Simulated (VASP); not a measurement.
Cu3N:

```xyz
4
Lattice="3.8070 0.0000 0.0000 0.0000 3.8070 0.0000 0.0000 0.0000 3.8070" Properties=species:S:1:pos:R:3 pbc="T T T"
Cu    0.0000    0.0000    1.9035
Cu    0.0000    1.9035    0.0000
Cu    1.9035    0.0000    0.0000
N     0.0000    0.0000    0.0000
```

| Property | Result |
| --- | --- |
| Program | VASP 6.6.1 |
| Task | single point |
| Functional | PBE |
| Potentials or basis | VASP PAW PBE potentials, release 64 (Cu, N) |
| Cutoff | 520 eV |
| k mesh | 7 × 7 × 7 |
| Occupations | fermi-dirac, width 0.05 eV |
| Spin | no spin polarisation |

On this cell: pressure 2.4 GPa; largest force zero by symmetry; band gap on the k mesh 0.99 eV, indirect (least direct gap 1.38 eV).

The same run follows on a disturbed copy (atoms moved at random, drawn with an rms of 0.05 Å):

```
Cu N
1.0
     3.80700    0.00000    0.00000
     0.00000    3.80700    0.00000
     0.00000    0.00000    3.80700
Cu N
3 1
Direct
  0.00492 0.00251 0.49695
  0.99344 0.49812 0.00035
  0.50022 0.00218 0.99329
  0.99667 0.00218 0.01248
```

Q: What changes?

A: The energy moves by +9.2 meV/atom; pressure 2.7 GPa; largest force 1.132 eV/Å; band gap on the k mesh 0.98 eV, indirect (least direct gap 1.37 eV).

Forces on the atoms (eV/Å):
```
Cu  -0.029 -0.029  1.054
Cu   0.045  0.328 -0.015
Cu  -0.250 -0.027  0.035
N    0.235 -0.271 -1.074
```

Stress tensor (GPa, compression positive):
```
 2.37  0.00  0.15
 0.00  2.43 -0.04
 0.15 -0.04  3.32
```

Caveats: an odd mesh through Γ misses points on the zone boundary, where band edges often lie.

Of two timed runs behind this (PBE single point; inputs of 4 atoms), the shorter took 19 s of wall time and the longer 2.7 min, on one MPI rank of AMD EPYC 9R45 (Zen 5). Launch command: `mpirun -np 1 vasp_std > vasp.out`. The hosts were shared with other jobs, which can slow a run.
